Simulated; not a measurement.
# Could TaRu exist in this structure?

Plane-wave DFT with scalar-relativistic PAW potentials. The crystal relaxes under PBE to P4/mmm with a = 3.056 Å, c = 3.423 Å, 15.99 Å³/atom. No spin polarisation.

```cif
data_structure
_symmetry_space_group_name_H-M 'P 1'
_symmetry_Int_Tables_number 1
_cell_length_a 3.0563
_cell_length_b 3.0563
_cell_length_c 3.4226
_cell_angle_alpha 90.000
_cell_angle_beta 90.000
_cell_angle_gamma 90.000
_cell_volume 31.97
loop_
_atom_site_label
_atom_site_type_symbol
_atom_site_fract_x
_atom_site_fract_y
_atom_site_fract_z
_atom_site_occupancy
Ta1 Ta 0.50000 0.50000 0.50000 1
Ru1 Ru 0.00000 0.00000 0.00000 1
```

Question: Test it against the elements, against displacements at the zone centre and against strain.

Answer:
- Energy over the elements: -0.309 eV/atom (PBE, standard states in the same functional, gases uncorrected)
- Optical modes at Γ: all 3 real, 151 to 155 cm⁻¹ (LDA, no gap at this level, so no LO-TO term)
- Least eigenvalue of the elastic tensor: 73 GPa (LDA, smearing 0.15 eV on a cell relaxed with it; where the run has no gap this value hangs on mesh and smearing)

It passes all three tests. So it is a local minimum against everything tried and bound against the elements. Modes at other wave vectors, other structures and decomposition into other compounds weren't tested here. The modes and the tensor belong to cells relaxed at their own level (15.19 Å³/atom for the tensor), not to the cell shown; modes and shear constants soften as a cell grows, so the larger cell shown may fail a test that the smaller one passes.

Spin-orbit coupling is left out, which matters for the bands of heavy elements.

Timing: 7 timed runs behind this took 1.4 s to 2.1 min of wall time each (median 6.2 s), on 1 to 4 threads of Arm Neoverse V1 or Intel Xeon 6975P-C (Granite Rapids), where recorded. Of these: LDA phonon run, 56 s on one thread; PBE cell relaxation (2 atoms), 65 s on one thread; LDA elastic-constant run (2 atoms), 2.1 min on one thread. The times give a sense of scale, and aren't a controlled comparison. Some hosts were shared with other jobs. The program was a development build.
